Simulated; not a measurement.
Relax this structure to zero stress and force, keeping its symmetry:

```cif
data_structure
_symmetry_space_group_name_H-M 'P 1'
_symmetry_Int_Tables_number 1
_cell_length_a 3.4035
_cell_length_b 3.4035
_cell_length_c 3.4035
_cell_angle_alpha 60.000
_cell_angle_beta 60.000
_cell_angle_gamma 60.000
_cell_volume 27.88
loop_
_atom_site_label
_atom_site_type_symbol
_atom_site_fract_x
_atom_site_fract_y
_atom_site_fract_z
_atom_site_occupancy
H1 H 0.00000 0.00000 0.00000 1
Br1 Br 0.50000 0.50000 0.50000 1
```

Computed with DFT PBE, scalar-relativistic, plane waves, PAW.

Plane waves to 420 eV, a k mesh through Γ of 16×16×16 on the computed 2-atom cell and Gaussian smearing (0.10 eV); no spin polarisation.

Task: What does it relax to?

Result: The volume rises by 0.55 Å³/atom to 14.49 Å³/atom, and the energy falls by 3.0 meV/atom. Final structure:
```
CELL_PARAMETERS angstrom
0.00000 2.43775 2.43775
2.43775 0.00000 2.43775
2.43775 2.43775 0.00000
ATOMIC_POSITIONS crystal
H 0.00000 0.00000 0.00000
Br 0.50000 0.50000 0.50000
```

Cost: 1 run of about 0.2 core-minutes, on Arm Neoverse V1 (shared hosts).